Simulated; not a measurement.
CaIrO3:

```
Ir Ca O
1.0
     1.57330   -4.93450    0.00000
     1.57330    4.93450    0.00000
     0.00000    0.00000    7.30190
Ir Ca O
2 2 6
Cartesian
  0.0000 0.0000 0.0000
  0.0000 0.0000 3.6509
  1.5733 -2.4692 1.8255
  1.5733 2.4692 5.4764
  1.5733 -1.2593 4.0197
  1.5733 1.2593 0.3687
  1.5733 1.2593 3.2822
  1.5733 -1.2593 6.9332
  1.5733 4.1884 1.8255
  1.5733 -4.1884 5.4764
```

| Property | Result |
| --- | --- |
| Program | unnamed code |
| Task | relaxation of cell and atoms |
| Functional | LDA |
| Potentials or basis | built-in PAW |
| Cutoff | 420 eV (not typed: the program's choice for these potentials) |
| k mesh | 9 × 9 × 4 |
| Occupations | fermi-dirac, width 0.05 eV |
| Spin | no spin polarisation |

At the start: volume 11.34 Å³/atom.

How do energy, volume and symmetry change on relaxing?

It ends after 9 steps and the volume is 10.78 Å³/atom (-4.9 %); space group Cmcm (No. 63, to 0.05 Å).

The path:
```csv
step,energy change (eV),largest force (eV/Å),volume (Å³)
1,0.0000,0.4867,113.38
2,-0.2102,0.1965,106.79
3,-0.2345,0.0273,107.96
4,-0.2354,0.0161,108.02
5,-0.2355,0.0073,108.02
6,-0.2127,0.0075,108.02
7,-0.2143,0.0152,107.78
8,-0.2143,0.0016,107.80
9,-0.2130,0.0016,107.80
```

Final structure:
```yaml
crystal:
  lattice:
    - [1.57256, -4.77448, 0.00000]
    - [1.57256, 4.77448, 0.00000]
    - [0.00000, 0.00000, 7.17915]
  atoms:
    - { symbol: Ir, position: [0.00000, 0.00000, 0.00000] }
    - { symbol: Ir, position: [0.00000, 0.00000, 0.50000] }
    - { symbol: Ca, position: [0.75265, 0.24735, 0.25000] }
    - { symbol: Ca, position: [0.24735, 0.75265, 0.75000] }
    - { symbol: O, position: [0.62707, 0.37293, 0.54939] }
    - { symbol: O, position: [0.37293, 0.62707, 0.04939] }
    - { symbol: O, position: [0.37293, 0.62707, 0.45061] }
    - { symbol: O, position: [0.62707, 0.37293, 0.95061] }
    - { symbol: O, position: [0.07716, 0.92284, 0.25000] }
    - { symbol: O, position: [0.92284, 0.07716, 0.75000] }
```

The cell as given is a measured one (11.34 Å³/atom); LDA puts the equilibrium volume -4.9 % from it, thermal expansion not counted.

Caveat: the plane-wave basis is chosen anew once the cell has moved, so the energies of steps on either side of that aren't comparable; the pressure holds a Pulay correction of +0.9 GPa for the finite cutoff; the PAW data sets come from PBE, with cores solved anew for the run's functional, which leaves a small shift of forces and pressure.

Timing: the LDA cell relaxation behind this (10 atoms in its input) took 71 s of wall time on 4 threads of Arm Neoverse V2, with a peak memory of 0.68 GiB. Launch command: `dft run input.yaml --threads 4 --pin off --max-ram 11264MiB --backend cpu --events-out ev --progress --plain --runs-dir out`. The host was shared with other jobs. The program was a development build.
